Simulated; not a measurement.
MnPd:

```
Pd Mn
1.0
     2.87700    0.00000    0.00000
     0.00000    2.87700    0.00000
     0.00000    0.00000    3.58500
Pd Mn
1 1
Direct
  0.50000 0.50000 0.50000
  0.00000 0.00000 0.00000
```

Base run:

```yaml
Program: an electronic-structure code
Functional: PBE
Potentials_or_basis: built-in PAW
Cutoff: "420 eV (not typed: the program's choice for these potentials)"
k_mesh: 9 × 9 × 8
Occupations: gaussian, width 0.05 eV
Spin: collinear spin, ferromagnetic start
Starting_moments: "[0.0, 4.0] μB"
```

Its results: band gap on the k mesh none (metal or under the smearing width); pressure 3.1 GPa; net moment 4.37 μB per cell; site moments Pd +0.36; Mn +3.91 μB.

Task: The run is repeated on the same cell with these changes: functional from PBE to PBEsol; occupations from gaussian, width 0.05 eV to gaussian, width 0.02 eV. What comes out?

Result: Band gap on the k mesh none (metal or under the smearing width); pressure -4.3 GPa; net moment 4.37 μB per cell; site moments Pd +0.35; Mn +3.89 μB.

Caveats: the PAW data sets come from PBE, with cores solved anew for the run's functional, which leaves a small shift of forces and pressure (some runs).

Wall-clock times with 2 atoms in the input: PBEsol single point, 3.8 s; PBE single point, 3.9 s. They ran on 2 threads of Arm Neoverse V2. This isn't a like-for-like benchmark. The hosts were shared, so the times are rough. The program was a development build.
